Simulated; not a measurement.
# LaBi under changes of volume

One of the cells (35.368 Å³/atom); the others are scaled copies at fixed shape and fractional positions:

```
Bi La
1.0
     0.00000    3.28250    3.28250
     3.28250    0.00000    3.28250
     3.28250    3.28250    0.00000
Bi La
1 1
Direct
  0.50000 0.50000 0.50000
  0.00000 0.00000 0.00000
```

- Program: an electronic-structure code
- Functional: PBEsol
- Potentials or basis: JTH PAW
- Cutoff: 1800 eV (not typed: the program's choice for these potentials)
- k mesh: 7 × 7 × 7
- Occupations: fermi-dirac, width 0.05 eV
- Spin: no spin polarisation

```tsv
volume (Å³/atom)	energy over the lowest point (meV/atom)	pressure (GPa)
33.246	21.99	3.6
33.954	9.08	2.2
34.661	1.94	1.0
35.368	0.00	-0.1
36.076	2.72	-1.1
36.783	9.63	-2.0
37.490	?	?
```

Task: What does the run at 37.490 Å³/atom give?

Result: Energy over the lowest point 20.29 meV/atom; pressure -2.8 GPa.

Worked out: A Birch-Murnaghan fit of order 3 (a polynomial in V^(-2/3)) to the other rows has its minimum at 35.30 Å³/atom with B0 = V·E''(V) = 53 GPa and B' = 4.3. It gives 20.32 meV/atom at 37.490 Å³/atom, against the run's 20.29, and -dE/dV = -2.8 GPa, against -2.8.

Energies are extrapolated to zero smearing.

Time and hardware: 7 timed runs behind this (PBEsol single point; inputs of 2 atoms) took 6.6 to 11 s of wall time each (median 8.1 s), on 2 threads of Arm Neoverse V1. Launch command: `dft run input.yaml --threads 2 --pin off --max-ram 5632MiB --backend cpu --events-out ev --progress --plain --runs-dir out`. The hosts were shared, and the program was a development build.
